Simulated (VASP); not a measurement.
This VASP 6.6.1 run on LaGa needs a look.

File INCAR:

```
ALGO = Normal ; EDIFF = 1E-6
EDIFFG = -0.01 ; ENCUT = 120
GGA = PE ; GGA_COMPAT = False
IBRION = 2 ; ISIF = 2
ISMEAR = 0 ; IVDW = 13
LASPH = True ; LCHARG = False
LMAXMIX = 6 ; LNONCOLLINEAR = True
LORBIT = 11 ; LREAL = False
LSORBIT = True ; LWAVE = False
MAGMOM = 0 0 0 0 0 0 0 0 0 0 0 0 ; NELM = 77
NSW = 30 ; PREC = Accurate
SIGMA = 0.05
```

Contents of KPOINTS:

```
k-points
0
Gamma
  5 5 5
```

File POSCAR:

```
LaGa
6.1649
    0.372275395384     -0.928126312673      0.000000000000
    0.372275395384      0.928126312673      0.000000000000
    0.000000000000      0.000000000000      0.690563112135
La Ga
2 2
Direct
    0.1401390000      0.8603670000      0.2549340000
    0.8638100000      0.1417290000      0.7526750000
    0.4318560000      0.5661320000      0.2475420000
    0.5677990000      0.4382470000      0.7523020000
```

Potentials or basis: VASP PAW PBE potentials, release 64 (La, Ga_d).

The run is started by

```bash
$ cat potpaw_PBE.64/La/POTCAR potpaw_PBE.64/Ga_d/POTCAR > POTCAR
$ mpirun -np 1 vasp_ncl > vasp.out
```

OUTCAR:

```text
EDIFF = 1E-6
   EDIFFG = -0.01
   ENCUT = 120
   GGA = PE
   IBRION = 2
   ISIF = 2
   ISMEAR = 0
   IVDW = 13
   LASPH = True
   LNONCOLLINEAR = True
   LORBIT = 11
   LREAL = False
   LSORBIT = True
   NELM = 77
   NSW = 30
   PREC = Accurate
[... 1901 lines left out ...]
     0.0000000     0.0000000     0.0000000     0.0000000     0.0000000     0.0000000     0.0000000
     0.0000000     0.0000000     0.0000000     0.0000000     0.0000000     0.0000000     0.0000000
     0.0000000     0.0000000     0.0000000     0.0000000     0.0000000     0.0000000     0.0000000
     0.0000000     0.0000000     0.0000000     0.0000000     0.0000000     0.0000000     0.0000000

 total charge

# of ion       s       p       d       f       tot
--------------------------------------------------
    1        2.038   5.866   0.770   0.079   8.753
    2        2.038   5.867   0.768   0.079   8.752
    3        1.073   1.136  10.177   0.000  12.386
    4        1.072   1.135  10.178   0.000  12.385
--------------------------------------------------
tot          6.221  14.003  21.894   0.158  42.276

 magnetization (x)

# of ion       s       p       d       f       tot
--------------------------------------------------
    1       -0.000  -0.000  -0.000  -0.000  -0.000
    2       -0.000  -0.000  -0.000  -0.000  -0.000
    3       -0.000  -0.000   0.000   0.000  -0.000
    4       -0.000  -0.000   0.000   0.000  -0.000
--------------------------------------------------
tot         -0.000  -0.000  -0.000  -0.000  -0.000

 magnetization (y)

# of ion       s       p       d       f       tot
--------------------------------------------------
    1       -0.000  -0.000  -0.000  -0.000  -0.000
    2       -0.000  -0.000  -0.000  -0.000  -0.000
    3        0.000  -0.000   0.000   0.000   0.000
    4       -0.000  -0.000   0.000   0.000  -0.000
--------------------------------------------------
tot         -0.000  -0.000  -0.000  -0.000  -0.000

 magnetization (z)

# of ion       s       p       d       f       tot
--------------------------------------------------
    1       -0.000  -0.000  -0.000  -0.000  -0.000
    2       -0.000  -0.000  -0.000   0.000  -0.000
    3        0.000   0.000   0.000   0.000   0.000
    4        0.000   0.000  -0.000   0.000   0.000
--------------------------------------------------
tot          0.000  -0.000  -0.000  -0.000  -0.000
```

On the terminal:

```text
POSCAR found type information on POSCAR LaGa
[... 38 lines left out ...]

 soft stop encountered!  aborting job ...
 deleting file STOPCAR
```

What happened, and what is wrong with the input?

The calculation hadn't finished when its time ran out. The input holds a flaw that was put in on purpose: cutoff far too low (ENCUT = 120).

The PBE+D4 relaxation with spin-orbit coupling behind this (4 atoms in its input) was stopped at its time limit after 5.3 min of wall time on one MPI rank of Intel Xeon 6975P-C (Granite Rapids). The host was shared with other jobs.
